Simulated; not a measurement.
Runs of the program on LuNiC2. Symmetry: Amm2, No. 38, orthorhombic system. Conventional cell: a = 3.448 Å, b = 4.457 Å, c = 5.914 Å, α = 90.00°, β = 90.00°, γ = 90.00°. Lu (site symmetry mm2) has 8 C at 2.56 to 2.60 Å and 6 Ni at 2.88 to 2.89 Å as nearest neighbours. Ni (site symmetry mm2) is surrounded by 4 C at 1.91 to 1.96 Å. C (site symmetry m) is surrounded by 1 C at 1.37 Å. The cell is a database's computed one.

```csv
task,level,cell,smearing,gap on the mesh (eV),pressure (GPa),moment (μB),relaxed volume (Å³/atom),largest force (eV/Å)
relaxation of cell and atoms,BLYP+D3(BJ),relaxed,fermi-dirac 0.05 eV,none,0.0,0.00,(a),-
single point,PBE,as given,gaussian 0.03 eV,none,4.3,0.00,-,0.08
relaxation of cell and atoms,BLYP+D4,relaxed,fermi-dirac 0.05 eV,none,0.0,0.00,11.57,-
single point,PBE,as given,gaussian 0.029 eV,none,4.3,0.00,-,0.08
```

Alike in all rows: potentials or basis built-in PAW; spin collinear, ferromagnetic start; k mesh 8 × 8 × 8; cutoff (eV) 420.

Problem. Estimate the missing entries.

Solution. (a) 11.40.

Caveats: spin-orbit coupling is left out, which moves the levels of the heavy elements; the starting moments weren't kept; the plane-wave basis is chosen anew once the cell has moved, so the energies of steps on either side of that aren't comparable (some runs); pairwise dispersion overbinds metals, which lowers pressure and volume (some runs); the PAW data sets come from PBE, with cores solved anew for the run's functional, which leaves a small shift of forces and pressure (some runs).

A k mesh can miss the band edges, and the runs leave out spin-orbit coupling on Lu.

A gap of «none» marks a metal or a gap under the smearing width.

Wall times with 4 atoms in the input: PBE single point (2 runs), 14 s each; BLYP+D3(BJ) cell relaxation, 66 s; BLYP+D4 cell relaxation, 97 s. They ran on 2 threads of Intel Xeon 6975P-C (Granite Rapids). Launch command: `dft run input.yaml --threads 2 --pin off --max-ram 5632MiB --backend cpu --events-out ev --progress --plain --runs-dir out`. This isn't a like-for-like benchmark. The hosts were shared with other jobs. The program was a development build.
